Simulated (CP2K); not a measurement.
**TiRu under changes of volume**

One of the cells (14.425 Å³/atom); the others are scaled copies at fixed shape and fractional positions:

```
Ru Ti
1.0
     3.06700    0.00000    0.00000
     0.00000    3.06700    0.00000
     0.00000    0.00000    3.06700
Ru Ti
1 1
Cartesian
  0.0000 0.0000 0.0000
  1.5335 1.5335 1.5335
```

* Program: CP2K 2026.2
* Functional: PBE
* Potentials or basis: POTENTIAL_UZH Ru GTH-PBE-q16, Ti GTH-PBE-q12; TZVP-MOLOPT-PBE-GTH basis
* Density cutoff: 6123 eV
* k mesh: 9 × 9 × 9
* Occupations: fermi-dirac, width 0.05 eV
* Spin: no spin polarisation

```tsv
volume (Å³/atom)	energy over the lowest point (meV/atom)	pressure (GPa)
13.559	69.90	20.9
13.848	37.75	14.8
14.136	16.07	9.3
14.425	3.80	4.3
14.713	0.00	-0.1
15.002	3.83	-4.1
15.290	?	?
```

What does the run at 15.290 Å³/atom give?

Energy over the lowest point 14.51 meV/atom; pressure -7.7 GPa.

Worked out: A Birch-Murnaghan fit of order 3 (a polynomial in V^(-2/3)) to the other rows has its minimum at 14.71 Å³/atom with B0 = V·E''(V) = 216 GPa and B' = 4.3. It gives 14.53 meV/atom at 15.290 Å³/atom, against the run's 14.51, and -dE/dV = -7.7 GPa, against -7.7.

Energies are extrapolated to zero smearing.

Caveats: the basis of atomic orbitals isn't converged, which shifts pressures, moduli and gaps.

Timing: 7 timed runs behind this (PBE single point; inputs of 2 atoms) needed 78 s to 2.3 min of wall time each (median 94 s), on one thread of Arm Neoverse V1. Launch command: `OMP_NUM_THREADS=1 cp2k.psmp -i tiru_eos.inp -o tiru_eos.out`. The hosts were shared with other jobs, which can slow a run.
